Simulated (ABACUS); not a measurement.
# InAs (P6_3mc) in ABACUS: reference runs, part 2 of 2

ABACUS 3.10.1.

### Step 3. Single point, PBE (atoms moved at random, drawn with an rms of 0.05 Å)

File INPUT:

```
INPUT_PARAMETERS
suffix              InAs
calculation         scf
basis_type          pw
pseudo_dir          ./
symmetry            1
dft_functional      pbe
ecutwfc             84
pseudo_rcut         10
nspin               1
nbands              34
ks_solver           dav
smearing_method     fd
smearing_sigma      0.00367493
scf_thr             1e-08
scf_nmax            100
mixing_type         broyden
mixing_beta         0.7
cal_force           1
cal_stress          1
out_chg             1
out_pot             2
out_elf             1
```

File STRU:

```
ATOMIC_SPECIES
In 114.8180 In.upf
As 74.9216 As.upf

LATTICE_CONSTANT
1.8897261246

LATTICE_VECTORS
4.3113997005 0.0000000000 0.0000000000
-2.1556998503 3.7337816665 0.0000000000
0.0000000000 0.0000000000 7.0887855800

ATOMIC_POSITIONS
Direct

In
0.0
2
0.3356880000 0.6762190000 0.0020810000 1 1 1
0.6780650000 0.3478020000 0.4990030000 1 1 1

As
0.0
2
0.3312880000 0.6676190000 0.3709530000 1 1 1
0.6646630000 0.3369330000 0.8765380000 1 1 1
```

File KPT:

```
K_POINTS
0
Gamma
7 7 4 0 0 0
```

Potentials or basis: PseudoDojo NC SR 0.4.1 PBE standard, plane waves.

The run is started by

```sh
$ OMP_NUM_THREADS=1 mpirun -np 4 abacus > log
```

running log:

```text
ABACUS v3.10.1

               Atomic-orbital Based Ab-initio Computation at UStc

 ------------------------------------------------------------------------------------

 READING GENERAL INFORMATION
                           global_out_dir = OUT.InAs/
                           global_in_card = INPUT
                               pseudo_dir = ./
                              orbital_dir =
                                    DSIZE = 4
                                    GSIZE = 1

 READING UNITCELL INFORMATION
                                    ntype = 2
                  lattice constant (Bohr) = 1.88973
              lattice constant (Angstrom) = 1

 READING ATOM TYPE 1
                               atom label = In
                      L=0, number of zeta = 1
                      L=1, number of zeta = 1
                      L=2, number of zeta = 1
             number of atom for this type = 2

 READING ATOM TYPE 2
                               atom label = As
                      L=0, number of zeta = 1
                      L=1, number of zeta = 1
                      L=2, number of zeta = 1
             number of atom for this type = 2

                        TOTAL ATOM NUMBER = 4
DIRECT COORDINATES
    atom                   x                   y                   z     mag                  vx                  vy                  vz
taud_In1            0.3356880000        0.6762190000        0.0020810000  0.0000        0.0000000000        0.0000000000        0.0000000000
taud_In2            0.6780650000        0.3478020000        0.4990030000  0.0000        0.0000000000        0.0000000000        0.0000000000
taud_As1            0.3312880000        0.6676190000        0.3709530000  0.0000        0.0000000000        0.0000000000        0.0000000000
taud_As2            0.6646630000        0.3369330000        0.8765380000  0.0000        0.0000000000        0.0000000000        0.0000000000

                          Volume (Bohr^3) = 770.08
                             Volume (A^3) = 114.114

 Lattice vectors: (Cartesian coordinate: in unit of a_0)
              +4.3114                  +0                  +0
              -2.1557            +3.73378                  +0
                   +0                  +0            +7.08879
 Reciprocal vectors: (Cartesian coordinate: in unit of 2 pi/a_0)
            +0.231943           +0.133912                  -0
                   -0           +0.267825                  -0
[... 236 lines left out ...]
 New diag ethr = 0.000251915

 Density error is 0.141674428105
                          Error Threshold = 0.000251914840413
----------------------------------------------------------
     Energy           Rydberg                 eV
----------------------------------------------------------
 E_KohnSham     -690.1097271505      -9389.4245344717
 E_Harris       -687.8669160644      -9358.9095241638
 E_Fermi        0.5298160847         7.2085176435
----------------------------------------------------------
[... 75 lines left out ...]
 Density error is 5.44293675046e-09
                          Error Threshold = 7.78672242583e-11
----------------------------------------------------------
     Energy           Rydberg                 eV
----------------------------------------------------------
 E_KohnSham     -690.1418913739      -9389.8621511826
 E_KS(sigma->0) -690.1418498572      -9389.8615863182
 E_Harris       -690.1415981401      -9389.8581615312
 E_band         -46.4538471747       -632.0370155969
 E_one_elec     -360.9937196211      -4911.5715290618
 E_Hartree      212.5381395850       2891.7297406752
 E_xc           -175.2522457417      -2384.4291293832
 E_Ewald        -366.4339825626      -4985.5901036840
 E_entropy(-TS) -0.0000830335        -0.0011297289
 E_descf        0.0000000000         0.0000000000
 E_exx          0.0000000000         0.0000000000
 E_Fermi        0.5706103715         7.7635523903
----------------------------------------------------------

 charge density convergence is achieved
 final etot is -9389.8621512 eV
 EFERMI = 7.7635523903 eV
The vacuum level is 9.9885538754 eV

 STATE ENERGY(eV) AND OCCUPATIONS    NSPIN == 1
 1/99 kpoint (Cartesian) = 0.0000 0.0000 0.0000 (2501 pws)
       1       -27.3426      0.0102041
       2       -27.3399      0.0102041
       3       -27.3266      0.0102041
       4       -27.3258      0.0102041
       5       -27.3228      0.0102041
       6       -27.3127      0.0102041
[... 206 lines left out ...]
      33        12.5081    1.25534e-43
      34        12.8474    1.41806e-46

[... levels at 93 further k points ...]

------------------------------------------------------------------------------------------
 TOTAL-FORCE (eV/Angstrom)
------------------------------------------------------------------------------------------
                       In1        -0.0494014946        -0.1769079888        -0.2135180717
                       In2        -0.2292989799        -0.3476883737         0.1200835693
                       As1         0.2247477021         0.3461898432         0.2720981065
                       As2         0.0539527724         0.1784065193        -0.1786636041
------------------------------------------------------------------------------------------

----------------------------------------------------------------
 TOTAL-STRESS (KBAR)
----------------------------------------------------------------
        22.3806674295         2.1066622159        -2.5946820415
         2.1066622159        17.4819508304        -4.9301117171
        -2.5946820415        -4.9301117171        22.3389576094
----------------------------------------------------------------
 TOTAL-PRESSURE: 20.733859 KBAR

 --------------------------------------------
 !FINAL_ETOT_IS -9389.8621511826349888 eV
 --------------------------------------------
```

stdout:

```text
ABACUS v3.10.1

               Atomic-orbital Based Ab-initio Computation at UStc

%%%%%%%%%%%%%%%%%%%%%%%%%%%%%%%%%%%%%%%%%%%%%%%%%%%%%%%%%%%%%%%%%%%%%%%%%%%%%%%%%%%%%%%%%%%%%%%%%%%%%%%%%
 Warning: the number of valence electrons in pseudopotential > 3 for In: [Kr] 4d10 5s2 5p1
[... 35 lines left out ...]
 TOTAL-STRESS (KBAR)
----------------------------------------------------------------
        22.3806674295         2.1066622159        -2.5946820415
         2.1066622159        17.4819508304        -4.9301117171
        -2.5946820415        -4.9301117171        22.3389576094
----------------------------------------------------------------
 TOTAL-PRESSURE: 20.733859 KBAR
```

It took 2 min on 4 MPI ranks of Intel Xeon Platinum 8488C (Sapphire Rapids), shared host; peak memory 1 GiB.

What came out:

```yaml
Free_energy: -9389.8622 eV
Pressure: 2.1 GPa
Largest_force: 0.494 eV/Å
Band_gap_on_the_k_mesh: 0.05 eV, direct
```

Forces on the atoms (eV/Å):
```
In  -0.049 -0.177 -0.214
In  -0.229 -0.348  0.120
As   0.225  0.346  0.272
As   0.054  0.178 -0.179
```

Caveat: spin-orbit coupling is left out, which moves the levels of the heavy elements.
